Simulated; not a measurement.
Structure from Materials Project entry mp-1065860 (possibly hypothetical), not relaxed further.

Input and log of a run on SbS: DFT, r2SCAN, all-electron LAPW, scalar-relativistic.

```yaml
crystal:
  lattice:
    - [3.86944, 0.0, 0.0]
    - [0.05082, 5.007633, 0.0]
    - [0.372685, 1.096106, 10.297575]
  atoms:
    - { symbol: Sb, position: [0.269068, 0.807634, 0.421306] }
    - { symbol: Sb, position: [0.730932, 0.192366, 0.578694] }
    - { symbol: S, position: [0.76149, 0.424509, 0.361656] }
    - { symbol: S, position: [0.23851, 0.575491, 0.638344] }
kpoints:
  mp_grid: { grid: [10, 8, 4] }
  band_path:
    path:
      - [0.0, 0.0, 0.0]
      - [0.0, -0.5, 0.0]
      - [-0.5, 0.0, 0.0]
      - [0.0, 0.0, 0.0]
      - [0.0, 0.0, -0.5]
      - [-0.5, -0.5, -0.5]
      - [0.0, 0.0, 0.0]
      - [-0.5, 0.0, -0.5]
      - [0.0, -0.5, -0.5]
    npoints: 8
scf:
  occupations: { method: fermi_dirac, width: 0.05 }
hamiltonian:
  xc: r2scan
  pseudopotentials: { kind: all_electron, lapw: { basis_error: 0.001 } }
output:
  forces: true
  stress: true
  eigenvalues: true
  populations: true
  dos: { projected: true, de: 0.2, e_range: [-14, 8] }
```

What the program printed:

```
Sb: projections on atomic orbitals take those of the free atom 1s2 2s2 2p6 3s2 3p6 3d10 4s2 4p6 4d10 5s2 5p3, of charge +0.00 (hamiltonian.pseudopotentials.projection_atoms)
S: projections on atomic orbitals take those of the free atom 1s2 2s2 2p6 3s2 3p4, of charge +0.00 (hamiltonian.pseudopotentials.projection_atoms)
LAPW: plane waves up to 8.420 Å⁻¹, error target 1.0e-3 eV per atom; small_component_spin mean_spin; S in spheres of 1.054 Å, 14 of its electrons in bands, Dirac shells []; Sb in spheres of 1.365 Å, 23 of its electrons in bands, Dirac shells []
Engine: dft
Pseudopotentials: kind: all_electron
Pseudopotential: Sb, LAPW, valence charge 23, Koelling and Harmon's equation, gaussian nucleus
Pseudopotential: S, LAPW, valence charge 14, Koelling and Harmon's equation, gaussian nucleus
Functional definition: r2SCAN
  parameter k0 = 0.174
  parameter k1 = 0.065
  parameter a1 = 4.9479
  exchange = r2scan_x(k0 = k0, k1 = k1, a1 = a1)
  correlation = r2scan_c
Crystal: 4 atoms, lattice volume = 199.533 Å³
Basis set: ecut = 270.10371433332307 eV, 2017 PW (Γ), exchange–correlation at level 3
Bands: 45, of which v1, the nominal top of the filled ones, is band 37 counted from 1 (36 counted from 0)
Symmetry: 2 space group operations
Space group: P-1 (ITA 2), of the structure as read, at distance tolerance 5.8e-5 Å
k-points: 164 of 320
Non-local potential: Sb, projectors of the file, none
Non-local potential: S, projectors of the file, none
Initial density: superposition of atomic densities (neutral atoms: chi_scale 0, normalization atom)
Initial wavefunctions: plane waves of lowest kinetic energy (no species holds an atomic orbital)
Functional: x = r2scan, c = r2scan; τ floored in thin density (d = 2e-4 eV/Å³)
iter 1 solved again at ethr=3.12e-3 eV; its pass at ethr=1.00e-1 eV (dr2=2.31e0 eV) is discarded
SCF iter   1: F=—  HF=-374518.703603 eV  |F-HF|=—  |Δ(HF+E_count)|=         —  Δρ=2.24e-2  dr2=2.31e0  dr2_τ=4.37e-1  ethr=3.12e-3  ⟨swp⟩=2.1  Hψ=48379  notcnv=0
preconditioner: auto → LDOS  [metal: Δε(μ)=0.049 eV  Ē_g=10.319 eV  σ=0.050 eV  W_gap=0.24  n_scr=42 (ndim 8)  ℏωp=12.3 eV  f_vac=0.465  D(μ)=1.26/eV (n_scr^D=2)  β→1.0]
iter 2 solved again at ethr=2.52e-4 eV; its pass at ethr=3.12e-3 eV (dr2=1.86e-1 eV) is discarded
SCF iter   2: F=—  HF=-374518.292271 eV  |F-HF|=—  |Δ(HF+E_count)|=   4.11e-1  Δρ=7.52e-3  dr2=1.87e-1  dr2_τ=9.34e-1  ethr=2.52e-4  ⟨swp⟩=2.0  Hψ=38880  notcnv=0  defer=1
SCF iter   3: F=—  HF=-374518.248663 eV  |F-HF|=—  |Δ(HF+E_count)|=   4.36e-2  Δρ=1.85e-3  dr2=1.59e-2  dr2_τ=6.67e-2  ethr=2.52e-4  ⟨swp⟩=3.0  Hψ=23319  notcnv=0
SCF iter   4: F=—  HF=-374518.245568 eV  |F-HF|=—  |Δ(HF+E_count)|=         —  Δρ=5.65e-4  dr2=1.43e-3  dr2_τ=7.07e-3  ethr=2.15e-5  ⟨swp⟩=3.0  Hψ=22382  notcnv=0
the basis was enlarged: its passes take 1.7 MiB over the memory plan, 1 of 1 planned eigensolver slots
SCF iter   5: F=—  HF=-374518.245452 eV  |F-HF|=—  |Δ(HF+E_count)|=   1.17e-4  Δρ=1.80e-4  dr2=5.61e-5  dr2_τ=3.16e-4  ethr=1.93e-6  ⟨swp⟩=3.0  Hψ=21754  notcnv=0
SCF iter   6: F=—  HF=-374518.245567 eV  |F-HF|=—  |Δ(HF+E_count)|=   1.15e-4  Δρ=6.37e-5  dr2=8.38e-6  dr2_τ=1.27e-5  ethr=7.59e-8  ⟨swp⟩=3.0  Hψ=22064  notcnv=0
SCF iter   7: F=—  HF=-374518.245578 eV  |F-HF|=—  |Δ(HF+E_count)|=   1.14e-5  Δρ=2.11e-5  dr2=7.94e-7  dr2_τ=5.79e-7  ethr=1.13e-8  ⟨swp⟩=3.0  Hψ=21579  notcnv=0
SCF iter   8: F=—  HF=-374518.245580 eV  |F-HF|=—  |Δ(HF+E_count)|=   1.64e-6  Δρ=7.05e-6  dr2=1.23e-7  dr2_τ=8.43e-8  ethr=1.07e-9  ⟨swp⟩=3.0  Hψ=21738  notcnv=0
SCF iter   9: F=-374518.245580 eV  HF=-374518.245580 eV  |F-HF|=4.31e-9  |Δ(HF+E_count)|=   1.04e-7  Δρ=1.92e-6  dr2=8.35e-9  dr2_τ=1.09e-8  ethr=1.67e-10  ⟨swp⟩=3.0  Hψ=21656  notcnv=0
SCF 1 converged in 9 iterations: F = -374518.245580 eV  dr2 = 8.35e-9
the search or the solves at the SCF's close seem to have found levels that the self-consistency loop had missed (the run counts 1). By its estimate they hold under 1e-12 electrons; where the run keeps them, the occupations were computed again with them
NSCF: frozen V_eff on 65 k-points
SCF converged after 9 iterations
Free energy (F): -374518.245580 eV
Harris-Foulkes:  -374518.245580 eV  (|F-HF|=4.31e-9)
Internal energy: -374518.233528 eV  (E = F + TS)
E sigma→0 (E₀):  -374518.239554 eV
Entropy (-TS):   -0.012052 eV (-3.013 meV/atom)
Fermi energy:    2.998625 eV
--- Per-component energies (eV) ---
  E_band       = -5009.688892
  E_kinetic    = 393590.973997
  E_xc         = -10739.688228
  E_electrostatic = -757369.519297  (all electrons and nuclei)
  E_smearing   = -0.012052  (= −TS)
  E_closure    = 0.000000  (closes the sum)
  Σ components = -374518.245580   (vs F -374518.245580, Δ=0.00e0)
  Basis errors (estimates in eV, not in F): energy 6.9e-4 per atom: plane waves 6.4e-4 (3.7e-4 summed), levels above the bands 2.6e-58, relativity 7.9e-8, radial functions 4.6e-5, core shells 4.7e-8; eigenvalues (radial functions only) 1.5e-6; not estimated: angular momenta, meshes, grids; target (lapw.basis_error) 1.0e-3; muffin-tin radii S 1.054 Å, Sb 1.365 Å
--- Forces (eV/Å), atoms counted from 1 ---
  atom   1  Sb     0.00301345    -0.08300090     0.23936755
  atom   2  Sb    -0.00301345     0.08300090    -0.23936755
  atom   3  S      0.00937164     0.10174094     0.38227969
  atom   4  S     -0.00937164    -0.10174094    -0.38227969
  max |Σ_I F_I| component: 0.00e0 eV/Å
--- Stress (GPa, compression-positive) ---
       -0.185035       0.255716      -0.025418
        0.255716      -0.524098      -0.126200
       -0.025418      -0.126200      -1.185374
  P = ⅓ Tr σ = -0.6315 GPa (-6.315 kbar)
--- Band table (eV; the first three rows and the last of 164) ---
  k-point 0: bands = ["-207.6819", "-207.6819", "-150.4225", "-150.4225", "-150.3625", "-150.3625", "-150.3486", "-150.3486", "-145.6622", "-145.6621", "-97.5574", "-97.5570", "-97.5432", "-97.5427", "-97.5091", "-97.5088", "-27.4827", "-27.4795", "-27.4688", "-27.4549", "-27.4484", "-27.4375", "-27.4320", "-27.4217", "-27.4139", "-27.4002", "-12.2173", "-10.4223", "-6.2865", "-5.9484", "-1.9330", "-1.6317", "-0.6845", "-0.2925", "0.4977", "1.0223", "4.0551", "4.9986", "5.2063", "5.3388", "5.7332", "6.9049", "7.1604", "7.2960", "9.7500"]
  k-point 1: bands = ["-207.6819", "-207.6819", "-150.4225", "-150.4225", "-150.3625", "-150.3625", "-150.3486", "-150.3486", "-145.6622", "-145.6621", "-97.5574", "-97.5570", "-97.5432", "-97.5427", "-97.5091", "-97.5088", "-27.4827", "-27.4795", "-27.4688", "-27.4549", "-27.4484", "-27.4375", "-27.4320", "-27.4217", "-27.4139", "-27.4002", "-12.2173", "-10.4223", "-6.2865", "-5.9484", "-1.9329", "-1.6304", "-0.6845", "-0.2925", "0.4956", "1.0223", "4.0602", "4.9419", "5.2069", "5.3385", "5.7332", "6.9457", "7.1476", "7.5084", "9.4459"]
  k-point 2: bands = ["-207.6819", "-207.6819", "-150.4225", "-150.4225", "-150.3625", "-150.3625", "-150.3486", "-150.3486", "-145.6622", "-145.6621", "-97.5574", "-97.5570", "-97.5432", "-97.5427", "-97.5091", "-97.5088", "-27.4827", "-27.4795", "-27.4688", "-27.4549", "-27.4484", "-27.4375", "-27.4320", "-27.4217", "-27.4139", "-27.4002", "-12.2173", "-10.4224", "-6.2866", "-5.9483", "-1.9328", "-1.6292", "-0.6845", "-0.2926", "0.4935", "1.0222", "4.0656", "4.8895", "5.2072", "5.3383", "5.7332", "6.9702", "7.1431", "7.8043", "9.0684"]
  k-point 163: bands = ["-207.6819", "-207.6819", "-150.4225", "-150.4225", "-150.3625", "-150.3625", "-150.3486", "-150.3486", "-145.6622", "-145.6622", "-97.5574", "-97.5571", "-97.5431", "-97.5428", "-97.5091", "-97.5089", "-27.4734", "-27.4662", "-27.4617", "-27.4578", "-27.4518", "-27.4404", "-27.4335", "-27.4197", "-27.4156", "-27.4057", "-10.8795", "-10.7452", "-6.2931", "-6.0140", "-3.0870", "-3.0296", "-0.8120", "-0.6128", "-0.1618", "-0.0889", "3.9857", "4.1977", "5.5114", "5.5646", "6.4844", "6.6011", "8.7755", "8.9123", "10.3851"]
--- Löwdin populations: 4 sites ---
  site symbol       q [e]
     0     Sb     50.5209
     1     Sb     50.5209
     2      S     16.3654
     3      S     16.3654
  spilling = 0.001697 (of n_electrons = 134.000000)
```

The run behind this (4 atoms in its input) took 2 min of wall time on one thread (processor not recorded). The program was a development build.
